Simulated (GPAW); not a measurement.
# TbO2 (Fm-3m) in GPAW: settings compared

Aim: see how the results for TbO2 move with the level of theory and the settings. Levels: SCAN+D3(BJ), r2SCAN+U. Tasks: equation of state, band structure.

Program: GPAW 26.7.0. These are calculated values, not measurements. Logs are shortened: lines on timing, memory, paths and dates and some standing lists are left out, and cuts for length are marked. The log counts tension as positive stress, the text compression.

## 1. Starting point

The structure is cubic, space group Fm-3m (No. 225). Conventional cell: a = 5.220 Å, b = 5.220 Å, c = 5.220 Å, α = 90.00°, β = 90.00°, γ = 90.00°. Tb (site symmetry m-3m) has 8 O at 2.26 Å as nearest neighbours. O (site symmetry -43m) has 4 Tb at 2.26 Å as nearest neighbours.

## 2. Equation of state, SCAN+D3(BJ), collinear spin, ferromagnetic start

run.py reads:

```python
from ase.calculators.mixing import SumCalculator
from ase.eos import EquationOfState
from ase.io import Trajectory, read
from ase.units import GPa
from dftd3.ase import DFTD3
from gpaw import GPAW, PW

atoms = read('TbO2.cif')
atoms.set_initial_magnetic_moments([6.0, 0.0, 0.0])

traj = Trajectory('eos.traj', 'w')
volumes, energies = [], []
for x in [0.94, 0.96, 0.98, 1.0, 1.02, 1.04, 1.06]:
    a = atoms.copy()
    a.set_cell(atoms.cell * x**(1 / 3), scale_atoms=True)
    calc = GPAW(mode=PW(800),
                xc='MGGA_X_SCAN+MGGA_C_SCAN',
                kpts={'size': (6, 6, 6), 'gamma': True},
                occupations={'name': 'fermi-dirac', 'width': 0.05},
                nbands=31,
                convergence={'density': 1e-05, 'energy': 1e-05},
                maxiter=150,
                txt=f'eos-{x:.2f}.txt')
    a.calc = SumCalculator([calc, DFTD3(method='scan', damping='d3bj')])
    energies.append(a.get_potential_energy())
    volumes.append(a.get_volume())
    p = -a.get_stress()[:3].mean() / GPa
    calc.write(f'eos-{x:.2f}.gpw')
    traj.write(a)
    print(f'{x:.2f} {volumes[-1]:10.4f} A^3 {energies[-1]:14.6f} eV {p:9.3f} GPa', flush=True)

v0, e0, B = EquationOfState(volumes, energies, eos='birchmurnaghan').fit()
print(f'V0 = {v0:.4f} A^3, E0 = {e0:.6f} eV, B0 = {B / GPa:.2f} GPa')
```

TbO2.cif reads:

```cif
data_TbO2
_cell_length_a 3.69109740
_cell_length_b 3.69109740
_cell_length_c 3.69109740
_cell_angle_alpha 60.00000000
_cell_angle_beta 60.00000000
_cell_angle_gamma 60.00000000
_space_group_name_H-M_alt 'P1'
_space_group_name_Hall 'P 1'
_space_group_IT_number 1
loop_
_space_group_symop_operation_xyz
'x,y,z'
loop_
_atom_site_label
_atom_site_type_symbol
_atom_site_symmetry_multiplicity
_atom_site_Wyckoff_symbol
_atom_site_fract_x
_atom_site_fract_y
_atom_site_fract_z
_atom_site_occupancy
Tb1 Tb 1 a 0.0000000000 0.0000000000 0.0000000000 1
O1 O 1 a 0.7500000000 0.7500000000 0.7500000000 1
O2 O 1 a 0.2500000000 0.2500000000 0.2500000000 1
```

Potentials or basis: GPAW PAW data sets (gpaw-data 1.2.1), pw.

Started as:

```
OMP_NUM_THREADS=1 python run.py
```

Log:

```text
__  _  _
 | _ |_)|_||  |
 |__||  | ||/\| - 26.7.0

Input parameters:
  mode=PW(ecut=800.0),
  convergence={'density': 1e-05, 'energy': 1e-05},
  kpts=MonkhorstPack(size=(6, 6, 6), gamma=True),
  maxiter=150,
  nbands=31,
  occupations=Occupations(name='fermi-dirac', width=0.05),
  xc=XC(name='MGGA_X_SCAN+MGGA_C_SCAN')

Diagonalizing LCAO Hamiltonian
Converting LCAO to pw mode

                      O

            O
       Tb

Atoms  # Å, Bohr magnetons
|   | symbol |        x |        y |        z |    initial magnetic moments |
|---|--------|----------|----------|----------|-----------------------------|
| 0 |     Tb | 0.000000 | 0.000000 | 0.000000 | ( 0.0000,  0.0000,  6.0000) |
| 1 |      O | 5.461817 | 3.153382 | 2.229778 | ( 0.0000,  0.0000,  0.0000) |
| 2 |      O | 1.820606 | 1.051127 | 0.743259 | ( 0.0000,  0.0000,  0.0000) |

Unit cell  # Å
| periodic |        x |        y |        z |  lengths |    angles |
|----------|----------|----------|----------|----------|-----------|
|      yes | 3.641212 | 0.000000 | 0.000000 | 3.641212 | 60.000000 |
|      yes | 1.820606 | 3.153382 | 0.000000 | 3.641212 | 60.000000 |
|      yes | 1.820606 | 1.051127 | 2.973037 | 3.641212 | 60.000000 |

Number of symmetries: 48
Symmetry operations  # r_c * U_cc + t_c -> r_c
|    | kind |            matrix            |
|----|------|------------------------------|
|  0 |  σ   |  1, 0, 0,  1, 0,-1,  1,-1, 0 |
|  1 |  C2  |  1, 0, 0,  1,-1, 0,  1, 0,-1 |
|  2 |  E   |  1, 0, 0,  0, 1, 0,  0, 0, 1 |
|  3 |  σ   |  1, 0, 0,  0, 0, 1,  0, 1, 0 |
|  4 |  C4  |  1, 0,-1,  1, 0, 0,  1,-1, 0 |
|  5 |  S6  |  1, 0,-1,  1,-1, 0,  1, 0, 0 |
|  6 |  σ   |  1, 0,-1,  0, 1,-1,  0, 0,-1 |
|  7 |  C3  |  1, 0,-1,  0, 0,-1,  0, 1,-1 |
|  8 |  S6  |  1,-1, 0,  1, 0, 0,  1, 0,-1 |
|  9 |  C4  |  1,-1, 0,  1, 0,-1,  1, 0, 0 |
| 10 |  C3  |  1,-1, 0,  0,-1, 1,  0,-1, 0 |
| 11 |  σ   |  1,-1, 0,  0,-1, 0,  0,-1, 1 |
| 12 |  σ   |  0, 1, 0,  1, 0, 0,  0, 0, 1 |
| 13 |  C4  |  0, 1, 0,  0, 1,-1, -1, 1, 0 |
| 14 |  C3  |  0, 1, 0,  0, 0, 1,  1, 0, 0 |
| 15 |  S6  |  0, 1, 0, -1, 1, 0,  0, 1,-1 |
| 16 |  C2  |  0, 1,-1,  1, 0,-1,  0, 0,-1 |
| 17 |  σ   |  0, 1,-1,  0, 1, 0, -1, 1, 0 |
| 18 |  S4  |  0, 1,-1,  0, 0,-1,  1, 0,-1 |
| 19 |  C4  |  0, 1,-1, -1, 1, 0,  0, 1, 0 |
| 20 |  C3  |  0, 0, 1,  1, 0, 0,  0, 1, 0 |
| 21 |  σ   |  0, 0, 1,  0, 1, 0,  1, 0, 0 |
| 22 |  S6  |  0, 0, 1,  0,-1, 1, -1, 0, 1 |
| 23 |  C4  |  0, 0, 1, -1, 0, 1,  0,-1, 1 |
| 24 |  S4  |  0, 0,-1,  1, 0,-1,  0, 1,-1 |
| 25 |  C3  |  0, 0,-1,  0, 1,-1,  1, 0,-1 |
| 26 |  C2  |  0, 0,-1,  0,-1, 0, -1, 0, 0 |
| 27 |  S6  |  0, 0,-1, -1, 0, 0,  0,-1, 0 |
| 28 |  S4  |  0,-1, 1,  1,-1, 0,  0,-1, 0 |
| 29 |  C4  |  0,-1, 1,  0, 0, 1, -1, 0, 1 |
| 30 |  C2  |  0,-1, 1,  0,-1, 0,  1,-1, 0 |
| 31 |  σ   |  0,-1, 1, -1, 0, 1,  0, 0, 1 |
| 32 |  C3  |  0,-1, 0,  1,-1, 0,  0,-1, 1 |
| 33 |  S6  |  0,-1, 0,  0, 0,-1, -1, 0, 0 |
| 34 |  S4  |  0,-1, 0,  0,-1, 1,  1,-1, 0 |
| 35 |  C2  |  0,-1, 0, -1, 0, 0,  0, 0,-1 |
| 36 |  C2  | -1, 1, 0,  0, 1, 0,  0, 1,-1 |
| 37 |  S6  | -1, 1, 0,  0, 1,-1,  0, 1, 0 |
| 38 |  S4  | -1, 1, 0, -1, 0, 1, -1, 0, 0 |
| 39 |  C3  | -1, 1, 0, -1, 0, 0, -1, 0, 1 |
| 40 |  S6  | -1, 0, 1,  0, 0, 1,  0,-1, 1 |
| 41 |  C2  | -1, 0, 1,  0,-1, 1,  0, 0, 1 |
| 42 |  C3  | -1, 0, 1, -1, 1, 0, -1, 0, 0 |
| 43 |  S4  | -1, 0, 1, -1, 0, 0, -1, 1, 0 |
| 44 |  C2  | -1, 0, 0,  0, 0,-1,  0,-1, 0 |
| 45 |  i   | -1, 0, 0,  0,-1, 0,  0, 0,-1 |
| 46 |  σ   | -1, 0, 0, -1, 1, 0, -1, 0, 1 |
| 47 |  C2  | -1, 0, 0, -1, 0, 1, -1, 1, 0 |

BZ-sampling:
  Number of BZ points: 216
  Number of IBZ points: 16

  Monkhorst-Pack size: [6, 6, 6]
  Monkhorst-Pack shift: [0.08333333333333333, 0.08333333333333333, 0.08333333333333333]

K-points  # in reciprocal-cell coordinates
|     |                                coordinates |     weight |
|-----|--------------------------------------------|------------|
|   0 | (  0.00000000,   0.00000000,   0.00000000) | 0.00462963 |
|   1 | (  0.16666667,   0.16666667,   0.00000000) | 0.02777778 |
|   2 | (  0.16666667,   0.16666667,   0.16666667) | 0.03703704 |
|   3 | (  0.33333333,   0.16666667,   0.16666667) | 0.05555556 |
|   4 | (  0.33333333,   0.33333333,  -0.33333333) | 0.05555556 |
|   5 | (  0.33333333,   0.33333333,   0.00000000) | 0.02777778 |
|   6 | (  0.33333333,   0.33333333,   0.16666667) | 0.11111111 |
|   7 | (  0.33333333,   0.33333333,   0.33333333) | 0.03703704 |
|   8 | (  0.50000000,   0.33333333,  -0.33333333) | 0.11111111 |
|   9 | (  0.50000000,   0.33333333,  -0.16666667) | 0.05555556 |
| ... |                                            |            |
|  15 | (  0.50000000,   0.50000000,   0.50000000) | 0.01851852 |

Plane wave coefficients: 1807
Cutoff: 800.0 eV

Spin-components: 2 (collinear spins)
Bands:           31
Projectors:      18
Spin-degeneracy: 1
Datatype:        complex128

Parallelization:
  kpt:    1
  domain: 1
  band:   1

Density:
  Valence electrons: 31.0
  Components: 2
  Grid points: [24 24 24]
  Charge: 0.0  # |e|

Potential:
  Grid points: [24 24 24]

species:
  Tb:
    name:    Terbium
    Z:       65.0
    valence: 19
    core:    46
    charge:  0.0  # [|e|]
    compensation charges:
      type: gauss
      rc: 0.35  # [Å]
      lmax: 2
    cutoffs:
      filter: 1.17  # [Å]
      core: 1.82  # [Å]
    projectors
    | kind |    occ | energy [eV] | rcut [Å] |
    |------|--------|-------------|----------|
    |   5s |  2.000 |     -47.485 |    1.164 |
    |   6s |  2.000 |      -3.705 |    1.164 |
    |   5p |  6.000 |     -24.831 |    1.164 |
    |   6p |  0.000 |      -1.172 |    1.164 |
    |   5d |  0.000 |      -1.301 |    1.164 |
    |   4f |  9.000 |      -3.024 |    1.164 |
    |    d |        |      25.911 |    1.164 |
    |    f |        |      24.187 |    1.164 |

    Using partial waves for Tb as LCAO basis

  O:
    name:    Oxygen
    Z:       8.0
    valence: 6
    core:    2
    charge:  0.0  # [|e|]
    compensation charges:
      type: gauss
      rc: 0.21  # [Å]
      lmax: 2
    cutoffs:
      filter: 1.17  # [Å]
      core: 0.83  # [Å]
    projectors
    | kind |    occ | energy [eV] | rcut [Å] |
    |------|--------|-------------|----------|
    |   2s |  2.000 |     -23.961 |    0.688 |
    |   2p |  4.000 |      -9.029 |    0.598 |
    |    s |        |       3.251 |    0.688 |
    |    p |        |      18.182 |    0.598 |
    |    d |        |       0.000 |    0.619 |

    Using partial waves for O as LCAO basis

Reference energy: -322696.951219  # eV

eigensolver:
  PPCG
  Converge bands: occupied
  niter=2

density mixing:
  MSR1-Mixer
  Pratt-step length: 0.05
  Maximum mixing coefficient: 0.75
  Old densities: 10
  SVD Regularization: 0.005
  Good broyden scale: 1.0
  Trust region scale: 1.0
  Backstep threshold: 4.0
  History deletion threshold: 6.0
  Fourier metric: weight=20.0, sigma=0.015

occupation numbers:
  Fermi-Dirac:
    width: 0.0500  # eV

poisson solver:
  ecut: 6400.0  # eV

xc functional:
  name: MGGA_X_SCAN+MGGA_C_SCAN with 2 nearest neighbor stencil

convergence criteria:
- Maximum integral of absolute [dens]ity change: 1e-05 electrons / valence electron
- Maximum [total energy] change in last 3 cyles: 1e-05 eV / valence electron
- Maximum integral of absolute [eigenst]ate change: 4e-08 eV^2 / valence electron
maximum number of iterations: 150

SCF iterations
|iter     | |      energy | eigst |  dens |  magmom |
|---------|-|-------------|-------|-------|---------|
|iter:   1| |  -75.491099 | -0.19 |       |  +5.8265|
|iter:   2| |  -62.013603 | -1.40 | -0.74 |  +5.8851|
|iter:   3| |  -63.080949 | -0.54 | -0.78 |  +6.5734|
|iter:   4| |  -62.634290 | -1.08 | -0.59 |  +6.1983|
|iter:   5| |  -61.535200 | -1.70 | -1.04 |  +6.2964|
|iter:   6| |  -62.494553 | -1.24 | -1.12 |  +6.6417|
|iter:   7| |  -61.135138 | -1.42 | -0.60 |  +6.4618|
|iter:   8| |  -60.805194 | -1.91 | -1.42 |  +6.6399|
|iter:   9| |  -60.827805 | -3.38 | -1.76 |  +6.7695|
|iter:  10| |  -60.835682 | -3.02 | -1.86 |  +7.0114|
|iter:  11| |  -60.835233 | -3.72 | -2.06 |  +7.0839|
|iter:  12| |  -60.832361 | -3.84 | -2.17 |  +7.0194|
|iter:  13| |  -60.832164 | -4.86 | -2.64 |  +7.0000|
|iter:  14| |  -60.832121c| -5.86 | -3.11 |  +6.9966|
|iter:  15| |  -60.832127c| -5.89 | -3.78 |  +6.9985|
|iter:  16| |  -60.832128c| -7.88c| -4.18 |  +6.9996|
|iter:  17| |  -60.832128c| -7.82c| -5.11c|  +6.9998|

Converged in 17 steps
Energy contributions relative to reference atoms: (reference = -322696.951219)

Energy contributions:
  Kinetic:        -101.351870
  Coulomb:          88.772628
  Zero:              3.061551
  External:          0.000000
  Xc:              -51.314393
  Entropy:          -0.000087
  Spinorbit:         0.000000
  ----------------------------
  Free energy:     -60.832171
  Extrapolated:    -60.832128

dipole moment: (-40.615386, -23.449304, -16.581162)  # |e|*Ang

Total magnetic moment: (0.000000, 0.000000, 6.999790)

Local magnetic moments
|        x |        y |        z |
|----------|----------|----------|
| 0.000000 | 0.000000 | 6.378081 |  # Tb   0
| 0.000000 | 0.000000 | 0.182888 |  # O    1
| 0.000000 | 0.000000 | 0.182888 |  # O    2

Fermi level: 9.121
Eigenvalues  # (at kpt = [0.000, 0.000, 0.000])
| band index |      eig [eV] | occ [0-1] |      eig [eV] | occ [0-1] |
|------------|---------------|-----------|---------------|-----------|
|          0 |       -37.039 |     1.000 |       -35.119 |     1.000 |
|        ... |               |           |               |           |
|          8 |         2.662 |     1.000 |         4.377 |     1.000 |
|          9 |         2.786 |     1.000 |         7.997 |     1.000 |
|         10 |         2.786 |     1.000 |         7.999 |     1.000 |
|         11 |         2.786 |     1.000 |         8.000 |     1.000 |
|         12 |         3.087 |     1.000 |         9.687 |     0.000 |
|         13 |         3.800 |     1.000 |         9.691 |     0.000 |
|         14 |         3.802 |     1.000 |         9.693 |     0.000 |
|         15 |         3.802 |     1.000 |         9.968 |     0.000 |
|         16 |         8.425 |     1.000 |        10.651 |     0.000 |
|         17 |         8.427 |     1.000 |        10.653 |     0.000 |
|         18 |         8.427 |     1.000 |        10.656 |     0.000 |
|         19 |        14.637 |     0.000 |        15.644 |     0.000 |
|         20 |        14.637 |     0.000 |        15.644 |     0.000 |
|         21 |        16.023 |     0.000 |        16.544 |     0.000 |
|         22 |        21.361 |     0.000 |        22.876 |     0.000 |
|        ... |               |           |               |           |
|         30 |        36.118 |     0.000 |        36.920 |     0.000 |

Gap: 0.675 eV
Transition (v -> c):
  (s=0, k=12, n=18, [0.50, 0.50, 0.00]) -> (s=1, k=12, n=12, [0.50, 0.50, 0.00])
No difference between direct/indirect transitions

Stress tensor  # eV/Ang^3
|         x |         y |         z |
|-----------|-----------|-----------|
| -0.099726 |  0.000000 |  0.000000 |
|  0.000000 | -0.099726 |  0.000000 |
|  0.000000 |  0.000000 | -0.099726 |

# Writing to eos-0.96.gpw (mode='')
```

Run time: 17 min. Hardware: 1 thread of Intel Xeon Platinum 8488C (Sapphire Rapids), shared host; peak memory 4.3 GiB.

What came out:

| Quantity | Value |
| --- | --- |
| Equilibrium volume | 12.17 Å³/atom (rough: see the caveat) |
| Bulk modulus | 216 GPa (rough) |

Energy against volume, from the lowest point:
```tsv
volume (Å³/atom)	energy (meV/atom)
11.142	63.22
11.379	36.39
11.616	17.87
11.853	4.75
12.090	0.00
12.327	1.20
12.564	7.84
```

Caveat: one-centre terms of the f shell are cut off; the fit is doubtful: noisy points or a state that changes with volume; the magnetic or orbital state may not be the lowest; the PAW data sets were made with another functional, which shifts forces and pressure a little; spin-orbit coupling is left out, which moves the levels of the heavy elements; without U or exact exchange the f levels are misplaced, which can shift volumes. The state reached can hang on the start; a lower one may exist.

## 3. Band structure, r2SCAN+U, collinear spin, ferromagnetic start

run.py reads:

```python
from ase.dft.bandgap import bandgap
from ase.io import read, write
from ase.units import GPa
from gpaw import GPAW, PW

atoms = read('POSCAR')
atoms.set_initial_magnetic_moments([6.0, 0.0, 0.0])

calc = GPAW(mode=PW(800),
            xc='MGGA_X_R2SCAN+MGGA_C_R2SCAN',
            kpts={'size': (6, 6, 6), 'gamma': True},
            occupations={'name': 'fermi-dirac', 'width': 0.05},
            setups={'Tb': ':f,7.0'},
            nbands=31,
            convergence={'density': 1e-05, 'energy': 1e-05},
            maxiter=150,
            txt='gpaw.txt')
atoms.calc = calc
energy = atoms.get_potential_energy()
forces = atoms.get_forces()
stress = atoms.get_stress()
calc.write('gs.gpw')
write('result.traj', atoms)
print(f'Energy: {energy:.6f} eV')
print('Forces (eV/A):')
print(forces.round(4))
print('Stress (GPa):', (stress / GPa).round(3))
print('Moments:', calc.get_magnetic_moments().round(3))
print('Fermi level:', round(calc.get_fermi_level(), 4), 'eV')
print(f'Gap: {bandgap(calc)[0]:.4f} eV, direct: {bandgap(calc, direct=True)[0]:.4f} eV')

path = atoms.cell.bandpath('GXWKGLUWLK,UX', npoints=100, eps=1e-4)
bs_calc = calc.fixed_density(kpts=path, symmetry='off', nbands=44,
                             convergence={'bands': 'CBM+6.0', 'eigenstates': 1e-6}, txt='bands.txt')
bs = bs_calc.band_structure()
bs.write('bs.json')
print(f'Gap on the path: {bandgap(bs_calc)[0]:.4f} eV')
```

POSCAR reads:

```
TbO2
1.0
    0.0000000000      2.6100000000      2.6100000000
    2.6100000000      0.0000000000      2.6100000000
    2.6100000000      2.6100000000      0.0000000000
Tb O
1 2
Direct
    0.0000000000      0.0000000000      0.0000000000
    0.7500000000      0.7500000000      0.7500000000
    0.2500000000      0.2500000000      0.2500000000
```

Potentials or basis: GPAW PAW data sets (gpaw-data 1.2.1), pw.

Started as:

```
OMP_NUM_THREADS=1 python run.py
```

It took 6.1 min on 1 thread of Intel Xeon Platinum 8488C (Sapphire Rapids), shared host; peak memory 1.4 GiB.

It converged, with:

| Quantity | Value |
| --- | --- |
| Free energy | -42.3568 eV |
| Pressure | 3.9 GPa |
| Band gap on the k mesh | 0.90 eV, indirect (least direct gap 1.33 eV) |
| Band gap along the path | 0.90 eV, indirect (least direct gap 1.32 eV) |
| Net moment | 7.00 μB per cell |
| Site moments | Tb +6.66; O +0.09 μB |

Levels at the corners of the path, in eV from the valence-band top:
Spin up:
| point | band 17 | band 18 | band 19 | band 20 | band 21 | band 22 |
| --- | --- | --- | --- | --- | --- | --- |
| Γ | -0.44 | -0.44 | -0.44 | 5.09 | 5.09 | 6.83 |
| X | -1.34 | -1.34 | 0.00 | 5.01 | 6.77 | 7.63 |
| W | -2.02 | -1.19 | -0.19 | 5.71 | 6.44 | 8.17 |
| K | -1.97 | -1.02 | -0.29 | 5.34 | 6.62 | 7.97 |
| Γ | -0.44 | -0.44 | -0.44 | 5.09 | 5.09 | 6.83 |
| L | -2.13 | -1.33 | -1.33 | 5.78 | 5.78 | 8.09 |
| U | -1.97 | -1.02 | -0.29 | 5.34 | 6.62 | 7.97 |
| W | -2.02 | -1.19 | -0.19 | 5.71 | 6.44 | 8.17 |
| L | -2.13 | -1.33 | -1.33 | 5.78 | 5.78 | 8.09 |
| K | -1.97 | -1.02 | -0.29 | 5.34 | 6.62 | 7.97 |
| U | -1.97 | -1.02 | -0.29 | 5.34 | 6.62 | 7.97 |
| X | -1.34 | -1.34 | 0.00 | 5.01 | 6.77 | 7.63 |
Spin down:
| point | band 9 | band 10 | band 11 | band 12 | band 13 | band 14 | band 15 | band 16 |
| --- | --- | --- | --- | --- | --- | --- | --- | --- |
| Γ | -4.51 | -0.60 | -0.60 | -0.60 | 0.90 | 1.98 | 1.98 | 1.98 |
| X | -2.24 | -0.96 | -0.96 | -0.77 | 1.76 | 1.76 | 1.83 | 1.84 |
| W | -1.68 | -1.68 | -0.87 | -0.81 | 1.71 | 1.77 | 1.80 | 1.80 |
| K | -2.21 | -1.65 | -0.95 | -0.58 | 1.69 | 1.72 | 1.79 | 1.88 |
| Γ | -4.51 | -0.60 | -0.60 | -0.60 | 0.90 | 1.98 | 1.98 | 1.98 |
| L | -2.09 | -1.90 | -1.21 | -1.21 | 1.06 | 1.80 | 1.83 | 1.83 |
| U | -2.21 | -1.65 | -0.95 | -0.58 | 1.69 | 1.72 | 1.79 | 1.88 |
| W | -1.68 | -1.68 | -0.87 | -0.81 | 1.71 | 1.77 | 1.80 | 1.80 |
| L | -2.09 | -1.90 | -1.21 | -1.21 | 1.06 | 1.80 | 1.83 | 1.83 |
| K | -2.21 | -1.65 | -0.95 | -0.58 | 1.69 | 1.72 | 1.79 | 1.88 |
| U | -2.21 | -1.65 | -0.95 | -0.58 | 1.69 | 1.72 | 1.79 | 1.88 |
| X | -2.24 | -0.96 | -0.96 | -0.77 | 1.76 | 1.76 | 1.83 | 1.84 |

Caveat: one-centre terms of the f shell are cut off; the magnetic or orbital state may not be the lowest; the PAW data sets were made with another functional, which shifts forces and pressure a little; spin-orbit coupling is left out, which moves the levels of the heavy elements. The state reached can hang on the start; a lower one may exist.
